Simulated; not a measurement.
Turning moments in GdNi (Cmcm)

The source of the geometry is a structure as deposited in COD; atoms and cell stay fixed.

Settings: PBE, 7×7×6 k mesh, Fermi–Dirac smearing of 0.05 eV. PAW means the program on its default frozen-core files. Site moments are integrated in spheres about the atoms.

The first input and its command:

```yaml
crystal:
  lattice:
    - [1.889, -5.1825, 0.0]
    - [1.889, 5.1825, 0.0]
    - [0.0, 0.0, 4.221]
  atoms:
    - { symbol: Gd, position: [0.86, 0.14, 0.25], spin: 7.0, spin_axis: [0.0, 0.0, 1.0] }
    - { symbol: Gd, position: [0.14, 0.86, 0.75], spin: 7.0, spin_axis: [0.0, 0.0, 1.0] }
    - { symbol: Ni, position: [0.572, 0.428, 0.25] }
    - { symbol: Ni, position: [0.428, 0.572, 0.75] }
magnetization:
  noncollinear: true
kpoints:
  mp_grid: { grid: [7, 7, 6] }
scf:
  occupations: { method: fermi_dirac, width: 0.05 }
hamiltonian:
  xc: pbe
  pseudopotentials: { kind: paw }
output:
  eigenvalues: false
  write_density: true
  write_potential: true
  elf: true
  volumetric_format: npy
```

Command: `dft run input.yaml --threads 2 --pin off --max-ram 6144MiB --backend cpu --events-out ev --progress --plain --runs-dir out`

The input for «in-plane start at Gd1 0°, Gd2 90°» by PAW differs from it in these lines, output keys apart:

```diff
-    - { symbol: Gd, position: [0.86, 0.14, 0.25], spin: 7.0, spin_axis: [0.0, 0.0, 1.0] }
-    - { symbol: Gd, position: [0.14, 0.86, 0.75], spin: 7.0, spin_axis: [0.0, 0.0, 1.0] }
+    - { symbol: Gd, position: [0.86, 0.14, 0.25], spin: 7.0, spin_axis: [1.0, 0.0, 0.0] }
+    - { symbol: Gd, position: [0.14, 0.86, 0.75], spin: 7.0, spin_axis: [0.0, 1.0, 0.0] }
```

The runs use spinors without spin–orbit coupling, and in-plane angles count from x. Energies count from the run that starts parallel.

```json
{"state": "parallel moments on spinors", "ΔF PAW (meV/atom)": "0.0", "largest moment, PAW (μB)": "6.99", "size of M, PAW (μB/cell)": "14.39", "directions kept": "yes"}
{"state": "in-plane start at Gd1 0°, Gd2 90°", "ΔF PAW (meV/atom)": "0.0", "largest moment, PAW (μB)": "6.99", "size of M, PAW (μB/cell)": "?", "directions kept": "no"}
{"state": "start Gd1↑ Gd2↓ on spinors", "ΔF PAW (meV/atom)": "+0.6", "largest moment, PAW (μB)": "?", "size of M, PAW (μB/cell)": "0.00", "directions kept": "yes"}
```

Q: What belongs in the row "start Gd1↑ Gd2↓ on spinors", column "largest moment, PAW (μB)"?

A: 6.96.

Q: Fill in "size of M, PAW (μB/cell)" for the row "in-plane start at Gd1 0°, Gd2 90°".

A: 14.37.

For the state «start Gd1↑ Gd2↓ on spinors», by PAW: Site moments (μB): Gd1 (0.00, 0.00, 6.96); Gd2 (0.00, 0.00, -6.96); Ni3 (0.00, 0.00, 0.00); Ni4 (0.00, 0.00, 0.00). Cell moment 0.00 μB.

Energy differences of a meV or two per atom are within the error of mesh and smearing.

Without U a semilocal functional puts the f levels too near the Fermi level, which can change moments and the order of magnetic states; site and cell moments are spin moments. Spin–orbit coupling is left out although heavy atoms are present. With open f shells a run can end in a state that isn't the lowest. These are results for the start and cell typed. The real compound can order otherwise, in a larger cell, or not at all, since semilocal functionals at zero temperature often overstate magnetism. Left out because it didn't converge or finish: PAW, four moments towards the corners of a tetrahedron.

Time and hardware: 3 timed runs behind this (inputs of 4 atoms) took 48 s to 16 min of wall time each, on 2 threads of Intel Xeon Platinum 8488C (Sapphire Rapids). The hosts were shared, so the times are rough. The program was a development build.
